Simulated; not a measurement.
## KTaF6: do the settings matter for the field gradients?

This input was run with an electronic-structure code:

```yaml
crystal:
  lattice:
    - [5.288694, 0.0, 0.0]
    - [0.0, 5.288694, 0.0]
    - [0.0, 0.0, 9.972318]
  atoms:
    - { symbol: K, position: [0.0, 0.0, 0.0] }
    - { symbol: K, position: [0.0, 0.0, 0.5] }
    - { symbol: Ta, position: [0.5, 0.5, 0.25] }
    - { symbol: Ta, position: [0.5, 0.5, 0.75] }
    - { symbol: F, position: [0.24182, 0.24182, 0.25] }
    - { symbol: F, position: [0.75818, 0.75818, 0.25] }
    - { symbol: F, position: [0.24182, 0.75818, 0.75] }
    - { symbol: F, position: [0.75818, 0.24182, 0.75] }
    - { symbol: F, position: [0.307157, 0.672361, 0.11409] }
    - { symbol: F, position: [0.692843, 0.327639, 0.11409] }
    - { symbol: F, position: [0.672361, 0.692843, 0.88591] }
    - { symbol: F, position: [0.307157, 0.327639, 0.61409] }
    - { symbol: F, position: [0.327639, 0.307157, 0.88591] }
    - { symbol: F, position: [0.692843, 0.672361, 0.61409] }
    - { symbol: F, position: [0.672361, 0.307157, 0.38591] }
    - { symbol: F, position: [0.327639, 0.692843, 0.38591] }
kpoints:
  mp_grid: { grid: [4, 4, 2] }
scf:
  occupations: { method: fermi_dirac, width: 0.02 }
hamiltonian:
  xc: lda
  pseudopotentials: { kind: paw }
output:
  forces: true
  stress: true
  populations: true
  efg:
    quadrupole_moments_barn: { K: 0.0603, Ta: 3.17 }
    contact_densities: true
accuracy: high
```

It converged. Of its output the block on the nuclei alone is shown, without the SCF iterations, energies, forces and stress (one atom of each set):

```
--- PAW observables at the nuclei: V_zz in 10²¹ V/m², potentials from the cell's mean, atoms counted from 1 ---
  atom   1  K  V_zz =    +0.430544   η = 0.0000   by run symmetry: allowed   C_q = +0.6278 MHz
            electrostatic potential = -2063.921333 V   contact ρ = 34515.549609 e/Å³
  atom   3  Ta V_zz =    -1.865509   η = 0.4587   by run symmetry: allowed   C_q = -142.9917 MHz
            electrostatic potential = -14478.363189 V   contact ρ = 8123733.508886 e/Å³
  atom   5  F  V_zz =    +3.986030   η = 0.5117   by run symmetry: allowed
            electrostatic potential = -733.899399 V   contact ρ = 3085.770044 e/Å³
  atom   9  F  V_zz =    +4.571778   η = 0.0423   by run symmetry: allowed
            electrostatic potential = -733.873649 V   contact ρ = 3085.655613 e/Å³
```

(1) Can these gradients be trusted, and how do they compare with a run on standard settings?

Answers

(1) As results of these settings, within the limits told below. Against the standard input the change is `accuracy`: not typed → high; `hamiltonian.xc`: pbe → lda. A site carries the number of its first atom; V_zz in 10²¹ V/m².

```tsv
site	V_zz standard	η standard	V_zz here	η here
K	0.42	0.00	0.43	0.00
Ta	-1.87	0.39	-1.87	0.46
F5	4.26	0.47	3.99	0.51
F9	4.81	0.07	4.57	0.04
```

The largest change of V_zz is on F5, from 4.26 to 3.99. In per cent, |V_zz| changes by 0 on Ta, -7 to -5 on F (all sites that start above 0.5). At these positions the changed run has forces up to 0.8 eV/Å, so its atoms aren't at their own equilibrium. Its pressure is -6 GPa, against 0 GPa in the reference run. SCF iterations: 7 and 10.

On the reference run: Without spin–orbit coupling the gradients at and beside Ta can be off by some per cent, at some sites by more. With these PAW files V_zz is typically within 2 to 3 % of all-electron values, but misses above 10 % occur on Ta.

Run times: of two timed runs behind this (inputs of 16 atoms), the shorter took 24 s of wall time and the longer 27 s, on one thread of Intel Xeon Platinum 8375C (Ice Lake). Launch command: `dft run input.yaml --threads 1 --pin off --max-ram 2560MiB --backend cpu --events-out ev --progress --plain --runs-dir out`. The hosts were shared, and the program was a development build.
